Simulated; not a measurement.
# Equation of state of GaIr

```
CELL_PARAMETERS angstrom
3.02850 0.00000 0.00000
0.00000 3.02850 0.00000
0.00000 0.00000 3.02850
ATOMIC_POSITIONS crystal
Ga 0.00000 0.00000 0.00000
Ir 0.50000 0.50000 0.50000
```

Structure from Materials Project entry mp-11388 (possibly hypothetical), not relaxed further.

No spin–orbit coupling, which matters for the heavy atoms here.

Methods: DFT, PBEsol, all-electron LAPW, scalar-relativistic; DFT, PBEsol, PAW with the program's default frozen-core files, scalar-relativistic.

For LAPW: a Γ-centred 12×12×12 k mesh, Fermi–Dirac smearing of 0.08 eV, basis error target 1 meV/atom, no spin polarisation. PAW takes a cutoff of 420 eV at this cell (files made with PBE, cores remade for this functional). The runs share mesh, smearing and spin set-up. Plane-wave (PAW) pressures include the program's estimate of the Pulay term.

The cell above is scaled evenly, with fractional coordinates and shape held.

| V/V(cell) | V (Å³/atom) | P, LAPW (GPa) | P, PAW (GPa) | free energy over the lowest listed, PAW (meV/atom) |
| --- | --- | --- | --- | --- |
| 0.9405 | 13.062 | 14.68 | 14.63 | 30.0 |
| 0.9700 | 13.472 | 5.69 | 5.63 | 4.4 |
| 1.0000 | 13.888 | -1.97 | -2.02 | 0.0 |
| 1.0300 | 14.305 | -8.36 | -8.41 | 13.8 |
| 1.0600 | 14.722 | -13.69 | -13.74 | 42.8 |

Problem. What do Birch–Murnaghan fits to the pressures give?

Solution. LAPW: V0 = 13.77 Å³/atom, B0 = 243 GPa, B0′ = 5.0; PAW: V0 = 13.77 Å³/atom, B0 = 243 GPa, B0′ = 5.0.

PAW's V0 lies -0.02 % from the all-electron value and its B0 0.1 %. Symmetry fixes shape and coordinates here, so this is the relaxed modulus.

Cost: 10 timed runs behind this (inputs of 2 atoms) took 4.2 to 44 s of wall time each (median 24 s), on one thread of Arm Neoverse V1. Launch command: `dft run input.yaml --threads 1 --pin off --max-ram 2048MiB --backend cpu --events-out ev --progress --plain --runs-dir out`. The hosts were shared with other jobs. The program was a development build.
